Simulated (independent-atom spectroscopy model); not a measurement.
# NaLuS₂: electron backscattering and penetration

Material: NaLuS₂, density 5.018 g/cm³ (from a cell in the Crystallography Open Database). Simulated by single-scattering Monte Carlo in a thick homogeneous target (6000 tracks per energy, so values carry statistical noise): Dirac partial-wave elastic cross sections of free atoms and continuous slowing down by the Joy-Luo formula, without straggling or secondary electrons. Tracks are followed down to 3 % of the beam energy or 100 eV, whichever is larger.

Beam tilt 60° from the normal.

```
beam (keV)  backscatter coefficient  mean exit energy / beam energy  depth holding 99 % of tracks (nm)  median deposition depth (nm)  radius holding 90 % of exits (nm)
         5                     0.52                            0.76                                190                            47                                120
         7                     0.52                            0.78                                320                            81                                190
        30                     0.56                            0.81                               3300                           870                               1900
```

Run: 0.95 s of CPU time on 1 thread of Intel(R) Xeon(R) Processor @ 2.60GHz (shared host), peak memory 0.87 GiB.
